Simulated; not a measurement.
# TaMo: course of a relaxation

Method: DFT PBE, scalar-relativistic, plane waves, PAW. (420 eV cutoff, 14×10×10 k-mesh, Gaussian smearing of 0.10 eV, no spin polarisation)

What was changed: uniaxial strain along c, with a, b and atoms relaxed: -1.0 %.

Spin–orbit coupling is left out, which can shift energies with elements as heavy as these.

Input:

```yaml
crystal:
  lattice:
    - [3.2440037832, 0.0, 0.0]
    - [0.0, 4.6710105217, 0.0]
    - [0.0, 0.0, 4.4369546672]
  atoms:
    - { symbol: Ta, position: [0.5, 0.0, 0.5] }
    - { symbol: Ta, position: [0.0, 0.5, 0.5] }
    - { symbol: Mo, position: [0.0, 0.0, 0.0] }
    - { symbol: Mo, position: [0.5, 0.5, 0.0] }
basis:
  ecutwfc: 420
kpoints:
  mp_grid: { grid: [14, 10, 10] }
hamiltonian:
  xc: pbe
scf:
  occupations: { method: gaussian, width: 0.1 }
output:
  forces: true
  stress: true
  eigenvalues: true
relax:
  adjacent_minimum: "off"
  f_tol: 0.008
  max_steps: 40
  cell: { stress_tol: 0.015, fix: [c, angles] }
```

F is the free energy. Steps run on the plane waves of an earlier cell, but the last one, and at times one on the way, on a freshly chosen basis, so a repeated geometry can differ a little in energy. The held parts of the cell keep their stress, so P needn't end at zero.

Steps:

```tsv
step	F − F(1) (eV)	largest force component (eV/Å)	V (Å³/atom)	P (GPa)
1	0.0000	0.000	16.808	1.32
2	0.0016	0.000	16.955	-0.57
3	-0.0004	0.000	16.851	0.77
4	-0.0004	0.000	16.857	0.67
5	-0.0004	0.000	16.853	0.73
6	-0.0005	0.000	16.853	0.73
```

Relaxed structure:

```yaml
crystal:
  lattice:
    - [3.24371, 0.00000, 0.00000]
    - [0.00000, 4.68397, 0.00000]
    - [0.00000, 0.00000, 4.43695]
  atoms:
    - { symbol: Ta, position: [0.50000, 0.00000, 0.50000] }
    - { symbol: Ta, position: [0.00000, 0.50000, 0.50000] }
    - { symbol: Mo, position: [0.00000, 0.00000, 0.00000] }
    - { symbol: Mo, position: [0.50000, 0.50000, 0.00000] }
```

The structure is orthorhombic, space group Cmmm (No. 65). Conventional cell: a = 3.244 Å, b = 4.684 Å, c = 4.437 Å, α = 90.00°, β = 90.00°, γ = 90.00°. Ta (site symmetry mmm) has 4 Mo at 2.75 Å and 4 Ta at 2.85 Å as nearest neighbours. Mo (site symmetry mmm) has 4 Ta at 2.75 Å and 4 Mo at 2.85 Å as nearest neighbours.

The run converged. The run took of the order of 50 core-seconds.